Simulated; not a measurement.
# SnP: what the functional changes

How much do pressure and electronic structure of SnP hang on the functional? The cell is held and solved under LDA, PBEsol, r²SCAN. Some runs scale the volume too.

Program: an electronic-structure code. Level of theory: DFT, scalar-relativistic, functionals as named in each step. These are calculated values, not measurements.

1 further run of the same task is left out (it didn't finish).

### Step 1. The starting structure

Symmetry: I4mm, No. 107, tetragonal system. The conventional cell has a = 3.831 Å, b = 3.831 Å, c = 5.963 Å, α = 90.00°, β = 90.00°, γ = 90.00°. Sn (site symmetry 4mm) is surrounded by 5 P at 2.55 to 2.74 Å. P (site symmetry 4mm) has 5 Sn at 2.55 to 2.74 Å as nearest neighbours.

Structure file:

```
Sn P
1.0
    -1.91550    1.91550    2.98150
     1.91550   -1.91550    2.98150
     1.91550    1.91550   -2.98150
Sn P
1 1
Direct
  0.00000 0.00000 0.00000
  0.42800 0.42800 0.00000
```

Atoms are numbered in the order of the input: Sn1, P2.

### Step 2. LDA, LAPW

input.yaml reads:

```yaml
crystal:
  lattice:
    - [-1.9155, 1.9155, 2.9815]
    - [1.9155, -1.9155, 2.9815]
    - [1.9155, 1.9155, -2.9815]
  atoms:
    - { symbol: Sn, position: [0.0, 0.0, 0.0] }
    - { symbol: P, position: [0.428, 0.428, 0.0] }
kpoints:
  mp_grid: { grid: [13, 13, 13] }
  band_path:
    path:
      - [0.0, 0.0, 0.0]
      - [0.0, 0.0, 0.5]
      - [0.25, 0.25, 0.25]
      - [0.0, 0.5, 0.0]
      - [0.0, 0.0, 0.0]
      - [0.5, 0.5, -0.5]
      - [0.3531893066, 0.6468106934, -0.3531893066]
      - [-0.3531893066, 0.3531893066, 0.3531893066]
      - [0.0, 0.0, 0.0]
    npoints: 5
scf:
  occupations: { method: fermi_dirac, width: 0.05 }
hamiltonian:
  xc: lda
  pseudopotentials: { kind: all_electron, lapw: { basis_error: 0.0005 } }
output:
  forces: true
  stress: true
  eigenvalues: true
```

Run with:

```bash
$ dft run input.yaml --threads 1 --pin off --max-ram 2048MiB --backend cpu --events-out ev --progress --plain --runs-dir out
```

Standard output (excerpt; [...] marks lines left out):

```text
LAPW: plane waves up to 8.289 Å⁻¹, error target 5.0e-4 eV per atom; small_component_spin mean_spin; P in spheres of 1.120 Å, 13 of its electrons in bands, Dirac shells []; Sn in spheres of 1.433 Å, 22 of its electrons in bands, Dirac shells []
[...]
Pseudopotentials: kind: all_electron
Pseudopotential: Sn, LAPW, valence charge 22, Koelling and Harmon's equation, gaussian nucleus
Pseudopotential: P, LAPW, valence charge 13, Koelling and Harmon's equation, gaussian nucleus
Functional definition: SPW92
[...]
Crystal: 2 atoms, lattice volume = 43.758 Å³
Basis set: ecut = 261.79745031239406 eV, 435 PW (Γ), exchange–correlation at level 2
Bands: 22, of which v1, the nominal top of the filled ones, is band 18 counted from 1 (17 counted from 0)
Symmetry: 8 space group operations
Space group: I4mm (ITA 107), of the structure as read, at distance tolerance 3.5e-5 Å
k-points: 196 of 2197 (time reversal used)
[...]
SCF iter   1: F=—  HF=-177224.566763 eV  |F-HF|=—  |Δ(HF+E_count)|=         —  Δρ=2.82e-2  dr2=5.95e-1  ethr=1.70e-3  ⟨swp⟩=2.0  Hψ=28492  notcnv=0
[...]
the basis was enlarged: its passes take 89.1 KiB over the memory plan, 1 of 1 planned eigensolver slots
[...]
SCF iter   9: F=-177224.360241 eV  HF=-177224.360241 eV  |F-HF|=3.01e-8  |Δ(HF+E_count)|=   7.19e-8  Δρ=7.25e-6  dr2=3.14e-8  ethr=8.34e-10  ⟨swp⟩=2.0  Hψ=11689  notcnv=0
[...]
NSCF: frozen V_eff on 41 k-points
SCF converged after 9 iterations
Free energy (F): -177224.360241 eV
[...]
E sigma→0 (E₀):  -177224.358344 eV
Entropy (-TS):   -0.003794 eV (-1.897 meV/atom)
Fermi energy:    12.005188 eV
[...]
--- Forces (eV/Å), atoms counted from 1 ---
  atom   1  Sn    -0.00000000     0.00000000    -0.30835817
  atom   2  P      0.00000000     0.00000000     0.30835350
[...]
--- Stress (GPa, compression-positive) ---
       -2.780216       0.000000      -0.000000
        0.000000      -2.780216      -0.000000
       -0.000000      -0.000000       0.754457
  P = ⅓ Tr σ = -1.6020 GPa (-16.020 kbar)
--- Band table (eV; the first three rows and the last of 196) ---
  k-point 0: bands = ["-155.4729", "-116.9919", "-106.8326", "-106.8326", "-106.8122", "-72.9171", "-72.9171", "-72.9089", "-9.4074", "-9.3938", "-9.3874", "-9.3695", "-9.3695", "-1.1570", "10.1043", "10.6180", "10.6180", "10.9574", "16.1596", "16.6343", "16.6343", "17.3746"]
[...]
```

It took 82 s on 1 thread of Arm Neoverse V1, shared host.

Result: pressure -1.60 GPa; no gap; largest force 0.308 eV/Å.

### Step 3. LDA, PAW

Changes to input.yaml since step 2:

```diff
@@ -26,3 +26,3 @@
   xc: lda
-  pseudopotentials: { kind: all_electron, lapw: { basis_error: 0.0005 } }
+  pseudopotentials: { kind: paw }
 output:
@@ -31 +31,6 @@
   eigenvalues: true
+  efg: { contact_densities: true }
+  write_density: true
+  write_potential: true
+  elf: true
+  volumetric_format: npy
```

Run with:

```bash
$ dft run input.yaml --threads 1 --pin off --max-ram 2048MiB --backend cpu --events-out ev --progress --plain --runs-dir out
```

Standard output (excerpt; [...] marks lines left out):

```text
Sn: output.efg is read without spin–orbit coupling, which moves field gradients at and beside such atoms by some per cent and up to a factor of two; PAW files take it under magnetization.noncollinear and magnetization.spin_orbit
[...]
Pseudopotentials: kind: paw
Pseudopotential: Sn, paw, valence charge 14, recommended cutoff 420 eV (normal)
Pseudopotential: P, paw, valence charge 5, recommended cutoff 420 eV (normal)
[... 1 set-up line as earlier in the session ...]
[...]
Crystal: 2 atoms, lattice volume = 43.758 Å³
Basis set: ecut = 420 eV, 869 PW (Γ)
Bands: 14, of which v1, the nominal top of the filled ones, is band 10 counted from 1 (9 counted from 0)
[... 2 set-up lines as earlier in the session ...]
k-points: 196 of 2197 (time reversal used)
[...]
--- Forces (eV/Å), atoms counted from 1 ---
  atom   1  Sn    -0.00000000     0.00000000    -0.30943285
  atom   2  P      0.00000000     0.00000000     0.30943042
[...]
--- Stress (GPa, compression-positive) ---
       -2.795945      -0.000000      -0.000000
       -0.000000      -2.795945      -0.000000
       -0.000000       0.000000       0.755448
  P = ⅓ Tr σ = -1.6121 GPa (-16.121 kbar)
--- PAW observables at the nuclei: V_zz in 10²¹ V/m², potentials from the cell's mean, atoms counted from 1 ---
  atom   1  Sn V_zz =    -5.925635   η = 0.0000   by run symmetry: allowed
            electrostatic potential = -8172.817654 V   contact ρ = 1231473.072121 e/Å³
  atom   2  P  V_zz =    -2.167774   η = 0.0000   by run symmetry: allowed
            electrostatic potential = -1497.666149 V   contact ρ = 15885.712226 e/Å³
--- Band table (eV; the first three rows and the last of 196) ---
  k-point 0: bands = ["-11.7006", "-11.6892", "-11.6818", "-11.6639", "-11.6639", "-3.4393", "7.8217", "8.3358", "8.3358", "8.6748", "13.8768", "14.3505", "14.3505", "15.0915"]
[...]
```

Wall time 22 s (1 thread of Arm Neoverse V1, shared host).

Read from it: pressure -1.61 GPa; no gap; largest force 0.309 eV/Å; Vzz Sn1 -5.93 (η = 0.00), P2 -2.17 (η = 0.00) (10²¹ V/m²).

### Step 4. LDA, LAPW, volume × 1.04

input.yaml reads:

```yaml
crystal:
  lattice:
    - [-1.940706838, 1.940706838, 3.0207347625]
    - [1.940706838, -1.940706838, 3.0207347625]
    - [1.940706838, 1.940706838, -3.0207347625]
  atoms:
    - { symbol: Sn, position: [0.0, 0.0, 0.0] }
    - { symbol: P, position: [0.428, 0.428, 0.0] }
kpoints:
  mp_grid: { grid: [13, 13, 13] }
scf:
  occupations: { method: fermi_dirac, width: 0.05 }
hamiltonian:
  xc: lda
  pseudopotentials: { kind: all_electron, lapw: { basis_error: 0.0005 } }
output:
  forces: true
  stress: true
  eigenvalues: true
```

Run with:

```bash
$ dft run input.yaml --threads 1 --pin off --max-ram 2048MiB --backend cpu --events-out ev --progress --plain --runs-dir out
```

Standard output (excerpt; [...] marks lines left out):

```text
LAPW: plane waves up to 8.147 Å⁻¹, error target 5.0e-4 eV per atom; small_component_spin mean_spin; P in spheres of 1.133 Å, 13 of its electrons in bands, Dirac shells []; Sn in spheres of 1.453 Å, 22 of its electrons in bands, Dirac shells []
[...]
[... 4 set-up lines as earlier in the session ...]
[...]
Crystal: 2 atoms, lattice volume = 45.508 Å³
Basis set: ecut = 252.86452008374155 eV, 411 PW (Γ), exchange–correlation at level 2
Bands: 22, of which v1, the nominal top of the filled ones, is band 18 counted from 1 (17 counted from 0)
[... 1 set-up line as earlier in the session ...]
Space group: I4mm (ITA 107), of the structure as read, at distance tolerance 3.6e-5 Å
[...]
the basis was enlarged: its passes take 89.1 KiB over the memory plan, 1 of 1 planned eigensolver slots
[...]
SCF iter   9: F=-177224.327775 eV  HF=-177224.327775 eV  |F-HF|=3.43e-8  |Δ(HF+E_count)|=   8.31e-8  Δρ=7.90e-6  dr2=4.08e-8  ethr=8.86e-10  ⟨swp⟩=2.0  Hψ=11690  notcnv=0
[...]
SCF converged after 9 iterations
Free energy (F): -177224.327775 eV
[...]
E sigma→0 (E₀):  -177224.325572 eV
Entropy (-TS):   -0.004405 eV (-2.202 meV/atom)
Fermi energy:    11.307073 eV
[...]
--- Forces (eV/Å), atoms counted from 1 ---
  atom   1  Sn    -0.00000000     0.00000000    -0.18104039
  atom   2  P      0.00000000    -0.00000000     0.18103411
[...]
--- Stress (GPa, compression-positive) ---
       -5.414972       0.000000      -0.000000
        0.000000      -5.414972      -0.000000
       -0.000000      -0.000000      -1.865822
  P = ⅓ Tr σ = -4.2319 GPa (-42.319 kbar)
--- Band table (eV; the first three rows and the last of 196) ---
[... band rows left out ...]
[...]
```

Run time: 78 s. Hardware: 1 thread of Arm Neoverse V1, shared host.

Read from it: pressure -4.23 GPa; no gap; largest force 0.181 eV/Å.

### Step 5. LDA, PAW, volume × 1.04

Changes to input.yaml since step 4:

```diff
@@ -14,3 +14,3 @@
   xc: lda
-  pseudopotentials: { kind: all_electron, lapw: { basis_error: 0.0005 } }
+  pseudopotentials: { kind: paw }
 output:
@@ -19 +19,6 @@
   eigenvalues: true
+  efg: { contact_densities: true }
+  write_density: true
+  write_potential: true
+  elf: true
+  volumetric_format: npy
```

Run with:

```bash
$ dft run input.yaml --threads 1 --pin off --max-ram 2048MiB --backend cpu --events-out ev --progress --plain --runs-dir out
```

Standard output (excerpt; [...] marks lines left out):

```text
Sn: output.efg is read without spin–orbit coupling, which moves field gradients at and beside such atoms by some per cent and up to a factor of two; PAW files take it under magnetization.noncollinear and magnetization.spin_orbit
[...]
[... 4 set-up lines as earlier in the session ...]
[...]
Crystal: 2 atoms, lattice volume = 45.508 Å³
Basis set: ecut = 420 eV, 903 PW (Γ)
Bands: 14, of which v1, the nominal top of the filled ones, is band 10 counted from 1 (9 counted from 0)
[... 2 set-up lines as earlier in the session ...]
k-points: 196 of 2197 (time reversal used)
[...]
--- Forces (eV/Å), atoms counted from 1 ---
  atom   1  Sn    -0.00000000    -0.00000000    -0.18204653
  atom   2  P      0.00000000    -0.00000000     0.18204762
[...]
--- Stress (GPa, compression-positive) ---
       -5.432990       0.000000      -0.000000
        0.000000      -5.432990       0.000000
       -0.000000      -0.000000      -1.866738
  P = ⅓ Tr σ = -4.2442 GPa (-42.442 kbar)
--- PAW observables at the nuclei: V_zz in 10²¹ V/m², potentials from the cell's mean, atoms counted from 1 ---
  atom   1  Sn V_zz =    -5.926839   η = 0.0000   by run symmetry: allowed
            electrostatic potential = -8172.146409 V   contact ρ = 1231476.845267 e/Å³
  atom   2  P  V_zz =    -2.273765   η = 0.0000   by run symmetry: allowed
            electrostatic potential = -1496.983381 V   contact ρ = 15886.231712 e/Å³
--- Band table (eV; the first three rows and the last of 196) ---
  k-point 0: bands = ["-12.2380", "-12.2309", "-12.2240", "-12.2071", "-12.2071", "-3.6964", "6.9676", "7.8243", "7.8243", "8.1484", "13.2044", "13.7200", "13.7200", "14.5682"]
[...]
```

Wall time 20 s (1 thread of Arm Neoverse V1, shared host).

This run gives: pressure -4.24 GPa; no gap; largest force 0.182 eV/Å; Vzz Sn1 -5.93 (η = 0.00), P2 -2.27 (η = 0.00) (10²¹ V/m²).

(Continued in part 2 of 2.)
